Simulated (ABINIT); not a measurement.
# WC (Fm-3m) in ABINIT: a series of runs, part 2 of 2

ABINIT 10.8.3 (patched build).

### 5 Band structure, PBEsol, spin-orbit coupling, no magnetisation

Contents of run.abi:

```
# Datasets: ground state, then fixed potential
ndtset 2

# Pseudopotentials
pp_dirpath "./"
pseudos "W.GGA_PBE-JTH.xml, C.GGA_PBE-JTH.xml"

# Structure
acell 3*1.0
rprim
     0.0000000000     4.1435722378     4.1435722378
     4.1435722378     0.0000000000     4.1435722378
     4.1435722378     4.1435722378     0.0000000000
ntypat 2
znucl 74 6
natom 2
typat 1 2
xred
     0.0000000000     0.0000000000     0.0000000000
     0.5000000000     0.5000000000     0.5000000000

# Plane-wave basis
ecut 19.0
pawecutdg 38.0
pawxcdev 0

# Exchange and correlation
ixc -116133

# Bands and occupations
occopt 3
tsmear 0.05 eV

# Spin
nspinor 2
nspden 1
pawspnorb 1

# SCF cycle
nstep 100

# Output
iomode 3
prtwf 0
prteig 0
prtebands 0
enunit 1
prtden1 1

# Dataset 1
kptopt1 4
ngkpt1 10 10 10
nshiftk1 1
shiftk1 0.0 0.0 0.0
nband1 26
tolvrs1 1.0e-9

# Dataset 2: bands along G-X-W-K-G-L-U-W-L-K
iscf2 -2
getden2 1
nband2 38
nbdbuf2 8
tolwfr2 1.0e-11
kptopt2 -9
ndivsm2 5
prteig2 1
kptbounds2
     0.0000000000     0.0000000000     0.0000000000
     0.5000000000     0.0000000000     0.5000000000
     0.5000000000     0.2500000000     0.7500000000
     0.3750000000     0.3750000000     0.7500000000
     0.0000000000     0.0000000000     0.0000000000
     0.5000000000     0.5000000000     0.5000000000
     0.6250000000     0.2500000000     0.6250000000
     0.5000000000     0.2500000000     0.7500000000
     0.5000000000     0.5000000000     0.5000000000
     0.3750000000     0.3750000000     0.7500000000
```

Potentials or basis: JTH PAW PBE v2.0.

Run with:

```bash
> abinit run.abi > log 2>&1
```

run.abo:

```text
.Version 10.8.3 of ABINIT
 DATASET    1 : space group F4 3 2 (#209); Bravais cF (face-center cubic)
================================================================================
 Values of the parameters that define the memory need for DATASET  1.
     intxc =       0    ionmov =       0      iscf =      17    lmnmax =      18
     lnmax =       6     mgfft =      24  mpssoang =       3    mqgrid =    3001
     natom =       2  nloc_mem =       2    nspden =       1   nspinor =       2
    nsppol =       1      nsym =      24    n1xccc =       1    ntypat =       2
    occopt =       3   xclevel =       2
       mpw =         588          nfft =       13824          nkpt =          55
 PAW method is used; the additional fine FFT grid is defined by:
   mgfftf=        36    nfftf =     46656
================================================================================
================================================================================

 DATASET    2 : space group F4 3 2 (#209); Bravais cF (face-center cubic)
================================================================================
 Values of the parameters that define the memory need for DATASET  2.
     intxc =       0    ionmov =       0      iscf =      -2    lmnmax =      18
     lnmax =       6     mgfft =      24  mpssoang =       3    mqgrid =    3001
[... 1521 lines left out ...]
   8.40146    8.40146   10.29003   10.29003   10.55522   10.55522   10.74233   10.74233
  12.36387   12.36387   18.03372   18.03372   21.39435   21.39435   32.14215   32.14215
[... 491 lines left out ...]
  17.23952   17.23952   20.99425   20.99425   22.62412   22.62412   24.23356   24.23356
  27.40265   27.40265   31.56018   31.56018   32.56132   32.56132
 kpt#  86, nband= 38, wtk=  1.00000, kpt=  0.3889  0.3889  0.7222 (reduced coord)
 -64.21302  -64.21302  -34.42935  -34.42935  -25.92779  -25.92779  -25.70866  -25.70866
  -1.41069   -1.41069    3.83853    3.83853    5.19182    5.19182    6.08217    6.08217
   9.79815    9.79815   12.36278   12.36278   13.62752   13.62752   16.06359   16.06359
  16.65941   16.65941   21.15582   21.15582   22.70487   22.70487   24.28765   24.28765
  28.25550   28.25550   30.84304   30.84304   32.33858   32.33858
 kpt#  87, nband= 38, wtk=  1.00000, kpt=  0.3750  0.3750  0.7500 (reduced coord)
 -64.21226  -64.21226  -34.43200  -34.43200  -25.93069  -25.93069  -25.71701  -25.71701
  -1.57536   -1.57536    4.15307    4.15307    5.25992    5.25992    6.34946    6.34946
   9.47114    9.47114   12.51735   12.51735   13.67554   13.67554   16.01495   16.01495
  16.10365   16.10365   20.88537   20.88537   22.79185   22.79185   24.68765   24.68765
  28.76375   28.76375   30.55067   30.55067   32.17048   32.17049

== END DATASET(S) ==============================================================
================================================================================

 -outvars: echo values of variables after computation  --------
            acell      1.0000000000E+00  1.0000000000E+00  1.0000000000E+00 Bohr
           etotal1    -7.4839340893E+01
            fcart1    -0.0000000000E+00 -0.0000000000E+00 -0.0000000000E+00
                      -0.0000000000E+00 -0.0000000000E+00 -0.0000000000E+00
            rprim      0.0000000000E+00  4.1435722378E+00  4.1435722378E+00
                       4.1435722378E+00  0.0000000000E+00  4.1435722378E+00
                       4.1435722378E+00  4.1435722378E+00  0.0000000000E+00
           strten1     2.8553774461E-04  2.8553774461E-04  2.8553774461E-04
                       0.0000000000E+00  0.0000000000E+00  0.0000000000E+00
           xangst      0.0000000000E+00  0.0000000000E+00  0.0000000000E+00
                       2.1926839985E+00  2.1926839985E+00  2.1926839985E+00
             xred      0.0000000000E+00  0.0000000000E+00  0.0000000000E+00
                       5.0000000000E-01  5.0000000000E-01  5.0000000000E-01
 Calculation completed.
```

What came out:

* Free energy: -2036.4822 eV
* Pressure: -8.4 GPa
* Band gap on the k mesh: none (metal or under the smearing width)
* Valence electrons inside the program's atomic spheres: W 11.80; C 2.47

Levels at the corners of the path, in eV from the Fermi level:
```tsv
point	band 15	band 16	band 17	band 18	band 19	band 20	band 21	band 22
Γ	-2.54	-2.54	-1.19	-1.19	-0.96	-0.96	-0.96	-0.96
X	-2.64	-2.64	-2.22	-2.22	0.77	0.77	1.95	1.95
W	-5.81	-5.81	0.44	0.44	0.46	0.46	2.21	2.21
K	-4.84	-4.84	-1.72	-1.72	1.33	1.33	2.49	2.49
Γ	-2.54	-2.54	-1.19	-1.19	-0.96	-0.96	-0.96	-0.96
L	-6.53	-6.53	0.93	0.93	0.99	0.99	2.37	2.37
U	-4.84	-4.84	-1.72	-1.72	1.33	1.33	2.49	2.49
W	-5.81	-5.81	0.44	0.44	0.46	0.46	2.21	2.21
L	-6.53	-6.53	0.93	0.93	0.99	0.99	2.37	2.37
K	-4.84	-4.84	-1.72	-1.72	1.33	1.33	2.49	2.49
```

Caveat: the PAW data sets were made with another functional, which shifts forces and pressure a little.
